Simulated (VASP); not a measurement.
Here is a VASP 6.6.1 calculation.

INCAR

```
  PREC = Accurate
  ENCUT = 520
  EDIFF = 1E-8
  ISMEAR = -1
  SIGMA = 0.08
  LREAL = F
  LASPH = T
  NELM = 150
  ALGO = Normal
  ISIF = 2
  LWAVE = F
  LCHARG = F
  ISPIN = 2
  MAGMOM = 5 0
  LORBIT = 11
  LMAXMIX = 6
  GGA = PE
  LEFG = T
  NBANDS = 24
```

The input KPOINTS:

```
Automatic mesh
0
Gamma
  13 13 13
```

POSCAR

```
DyN
1.0
    0.0000000000      2.4028608198      2.4028608198
    2.4028608198      0.0000000000      2.4028608198
    2.4028608198      2.4028608198      0.0000000000
Dy N
1 1
Direct
    0.0000000000      0.0000000000      0.0000000000
    0.5000000000      0.5000000000      0.5000000000
```

Potentials or basis: VASP PAW PBE potentials, release 64 (Dy, N).

Run with:

```sh
$ cat potpaw_PBE.64/Dy/POTCAR potpaw_PBE.64/N/POTCAR > POTCAR
$ mpirun -np 1 vasp_std > vasp.out
```

Question: What does it give for the site moments?

Answer: Dy +4.86; N +0.06 μB.

Question: Estimate the band gap on the k mesh.

Answer: None (metal or under the smearing width).

Question: Predict the pressure.

Answer: 6.5 GPa.

Question: Estimate the net moment.

Answer: 5.02 μB per cell.

Electric field gradients, principal values (V/Å²):
| atom | Vxx | Vyy | Vzz |
| --- | --- | --- | --- |
| 1 Dy | 0.002 | 0.002 | -0.003 |
| 2 N | -0.001 | 0.001 | 0.001 |

Caveat: the magnetic or orbital state may not be the lowest; spin-orbit coupling is left out, which moves the levels of the heavy elements; without U or exact exchange the f levels are misplaced, which can close gaps and shift moments and volumes. The state reached can hang on the start; a lower one may exist.

Time and hardware: the VASP run behind this (2 atoms in its input) took 9.8 min of wall time on one MPI rank of Intel Xeon Platinum 8259CL (Skylake/Cascade Lake). The host was shared with other jobs.
